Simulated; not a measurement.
TaNi$_{2}$: enthalpy against pressure

TaNi$_{2}$, I4/mmm, a = 3.136 Å, c = 7.793 Å. The structure is a Materials Project entry; whether it is the stable form wasn't checked. The program: PBEsol, PAW, 420 eV, Γ-centred 18×18×18 mesh on 3 atoms, Gaussian smearing 0.10 eV; no spin polarisation. Cell and atoms are relaxed at each pressure, and no other structure is tried, so the rows at high pressure may lie past a change of phase. y is the enthalpy over the state at zero pressure; there V0 = 12.771 Å³/atom. The pressures are the targets, met within 0.03 GPa.

| P (GPa) | y (eV/atom) |
| --- | --- |
| -2.0 | -0.1601 |
| 0.0 | 0.0000 |
| 2.0 | 0.1588 |
| 5.0 | 0.3945 |
| 10.0 | 0.7814 |
| 20.0 | ? |
| 40.0 | 2.9765 |

**Question.** Fit y = c1 P + c2 P² + c3 P³ to the other rows, say what c1 and c2 mean, and predict the missing value.

**Answer.** Least squares on the rows shown. y = 0.079713 P − 0.00016563 P² + 8.2806×10⁻⁷ P³. Since dH/dP = V, c1 is V0: 0.079713 eV/GPa × 160.2 = 12.770 Å³ against 12.771; c2 = −V0/(2B0) gives B0 = 241 GPa, where a Birch–Murnaghan fit to the volumes of the same runs (not shown) gives 236 GPa. At P = 20.0 the fit asked for gives 1.5346 eV/atom. The run gave 1.5351 eV/atom, so the fit is 0.0005 eV/atom too low, a small miss on the scale of the series.

Spin–orbit coupling is left out, which can shift energies with elements as heavy as these.

Cost: 7 of the runs behind this (inputs of 3 atoms) needed 59 s to 2.6 min of wall time each (median 74 s), on one thread (processor not recorded). Of these: PBEsol cell relaxation, 2.6 min. The program was a development build.
